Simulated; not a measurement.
Li2O2 (P6_3/mmc) from a database structure was relaxed with 3 functionals, cell and atoms free, the symmetry of the start kept (meshes: PBE 12×12×4, r2SCAN 12×12×4, PBEsol 12×12×4). No spin polarisation and no zero-point or thermal motion.

The PBE result:
Space group P6_3/mmc (No. 194). a = 3.160 Å, b = 3.160 Å, c = 7.690 Å, α = 90.00°, β = 90.00°, γ = 120.00°
```tsv
atom	site	symmetry	x	y	z
Li	2a	-3m.	0.0000	0.0000	0.0000
Li	2c	-6m2	0.3333	0.6667	0.2500
O	4f	3m.	0.3333	0.6667	0.6497
```

Space group P6_3/mmc (No. 194), hexagonal; conventional cell a = 3.160 Å, c = 7.690 Å, 8.31 Å³ an atom. Li has 6 O at 2.16 Å; Li has 6 O at 1.98 Å; O has 1 O at 1.54 Å and 6 Li at 1.98–2.16 Å.

Question: How does the cell change with r2SCAN?

Answer: a = 3.112 Å, c = 7.595 Å; the volume differs by -4.2 % from PBE's. Li is surrounded by 6 O at 2.12 Å; Li is surrounded by 6 O at 1.95 Å; O is surrounded by 1 O at 1.53 Å and 6 Li at 1.95–2.12 Å.

Question: How does the cell change with PBEsol?

Answer: a = 3.123 Å, c = 7.565 Å; the volume differs by -3.9 % from PBE's. Around Li lie 6 O at 2.13 Å; around Li lie 6 O at 1.96 Å; around O lie 1 O at 1.52 Å and 6 Li at 1.96–2.13 Å.

Question: Held at the r2SCAN cell, what mean stress does PBE find, and does its sign point to its own minimum?

Answer: Yes. PBE +3.94 GPa, and its relaxed volume is +4.4 % from r2SCAN's. Compression counts positive, so a positive stress asks for a larger cell.

Wall time of the runs with 8 atoms in the input: PBE band structure, 1.6 s; PBEsol relaxation, 8 s; PBE relaxation, 9.5 s; r2SCAN relaxation, 12 s. They ran on 4 threads of Intel Xeon Platinum 8488C (Sapphire Rapids). Launch command: `dft run input.yaml --threads 4 --pin off --max-ram 6451MiB --backend cpu --events-out ev --progress --plain --runs-dir out`. This isn't a like-for-like benchmark. The hosts were shared, so the times are rough. The program was a development build.
